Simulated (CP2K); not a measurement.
Fitting the r2SCAN energy curve of NbRu

The structure is cubic, space group Pm-3m (No. 221). The conventional cell has a = 3.184 Å, b = 3.184 Å, c = 3.184 Å, α = 90.00°, β = 90.00°, γ = 90.00°. Ru (site symmetry m-3m) has 8 Nb at 2.76 Å as nearest neighbours. Around Nb (site symmetry m-3m) lie 8 Ru at 2.76 Å.

The cell was scaled at fixed shape and fractions and run with CP2K, POTENTIAL_UZH Ru GTH-SCAN-q16, Nb GTH-SCAN-q13; TZVP-MOLOPT-SCAN-GTH basis; r2SCAN, k mesh 8 × 8 × 8 on the cell of 2 atoms, fermi-dirac occupations of 0.05 eV, no spin polarisation, no spin-orbit coupling. Energies are those that the program minimises, any entropy of the smearing included. For a metal such a mesh isn't converged to the digits shown.

```tsv
V (Å³/atom)	energy over the lowest row (meV/atom)
15.1711	53.75
15.4939	?
15.8167	6.40
16.1395	0.00
16.4623	3.61
16.7850	16.24
17.1078	37.01
```

Q: Fit the third-order Birch-Murnaghan form, give V0, B0 and B′, and predict the energy left open.

A: With y = (V0/V)^(2/3), E = E0 + (9 V0 B0/16) [(y - 1)³ B′ + (y - 1)² (6 - 4y)]. Least squares through the rows shown give V0 = 16.1792 Å³/atom, E0 = -0.07 meV, B0 = 245.6 GPa (1 eV/Å³ = 160.218 GPa) and B′ = 4.20, with a largest miss of 0.00 meV. At V = 15.4939 the form with these constants gives 23.91 meV; the run gave 23.91 meV an atom.

Timing: the r2SCAN equation of state behind this (2 atoms in its input) took 17 min on one thread of Arm Neoverse V2. The host was shared, so the time is rough.
